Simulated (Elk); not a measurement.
# MnPt3 under changes of volume

One of the cells (14.830 Å³/atom); the others are scaled copies at fixed shape and fractional positions:

```
CELL_PARAMETERS angstrom
3.90000 0.00000 0.00000
0.00000 3.90000 0.00000
0.00000 0.00000 3.90000
ATOMIC_POSITIONS crystal
Pt 0.50000 0.50000 0.00000
Pt 0.50000 0.00000 0.50000
Pt 0.00000 0.50000 0.50000
Mn 0.00000 0.00000 0.00000
```

| Quantity | Value |
| --- | --- |
| Program | Elk 11.2.3 (patched build) |
| Functional | PBEsol |
| Potentials or basis | APW+lo converged |
| rgkmax | 10 |
| k mesh | 7 × 7 × 7 |
| Occupations | fermi-dirac, width 0.05 eV |
| Spin | collinear spin, ferromagnetic start |
| Seed fields in the spheres | [0.0, 0.0, 0.0, 4.0] a.u. |

```csv
volume (Å³/atom),energy over the lowest point (meV/atom),moment (μB per cell)
13.940,20.60,4.16
14.237,4.83,4.18
14.533,0.00,4.19
14.830,4.63,4.20
15.126,?,?
15.423,38.23,4.21
15.720,65.25,4.21
```

What does the run at 15.126 Å³/atom give?

Energy over the lowest point 17.74 meV/atom; moment 4.20 μB per cell.

Worked out: A Birch-Murnaghan fit of order 3 (a polynomial in V^(-2/3)) to the other rows has its minimum at 14.53 Å³/atom with B0 = V·E''(V) = 253 GPa and B' = 5.2. It gives 17.71 meV/atom at 15.126 Å³/atom, against the run's 17.74. A parabola through the other rows of the moment, of slope 0.016 μB per Å³/atom there, gives 4.21 μB, against the run's 4.20.

Energies are extrapolated to zero smearing.

Caveats: no other magnetic states were tried; some core charge leaks from the spheres.

Run times: 7 timed runs behind this (PBEsol equation of state; inputs of 4 atoms) took 11 to 12 min of wall time each (median 11 min), on 4 threads of Arm Neoverse N1. Launch command: `OMP_NUM_THREADS=4 elk`. The hosts were shared with other jobs.
